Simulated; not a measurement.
The system is SnS.

```
Sn S
1.0
     2.07400   -5.74000    0.00000
     2.07400    5.74000    0.00000
     0.00000    0.00000    4.17700
Sn S
2 2
Direct
  0.12000 0.88000 0.75000
  0.88000 0.12000 0.25000
  0.34900 0.65100 0.75000
  0.65100 0.34900 0.25000
```

Measurements of this composition are mostly on another form, of space group No. 62.

Base run:

| Item | Value |
| --- | --- |
| Program | unnamed code |
| Functional | PBEsol |
| Potentials or basis | all-electron LAPW, non-relativistic |
| Cutoff | 206 eV (chosen from the basis error) |
| Basis error allowed | 0.002 eV/atom |
| k mesh | 7 × 7 × 7 |
| Occupations | fermi-dirac, width 0.05 eV |
| Spin | no spin polarisation |

Its results: band gap on the k mesh 0.19 eV, indirect (least direct gap 0.48 eV); pressure -4.3 GPa; largest force 0.394 eV/Å.

Problem. The run is repeated on the same cell with these changes: potentials or basis from all-electron LAPW, non-relativistic to all-electron PAW datasets made for the crystal. What comes out?

Solution. Band gap on the k mesh 0.79 eV, indirect (least direct gap 0.91 eV); pressure -4.3 GPa; largest force 0.492 eV/Å.

Caveats: spin-orbit coupling is left out, which moves the levels of the heavy elements; the cell was measured hot, at 905 K; relativity is left out, which matters for the heavier elements (some runs); the mesh misses the band edges, which the band path finds closer together (some runs).

The runs don't all hold the same shells in valence.

Of two timed runs behind this (PBEsol band structure; inputs of 4 atoms), the shorter took 37 s of wall time and the longer 44 s, on 2 threads of Intel Xeon at 2.5 GHz (Skylake/Cascade Lake). Launch command: `dft run input.yaml --threads 2 --pin off --max-ram 8192MiB --backend cpu --events-out ev --progress --plain --runs-dir out`. The hosts were shared, and the program was a development build.
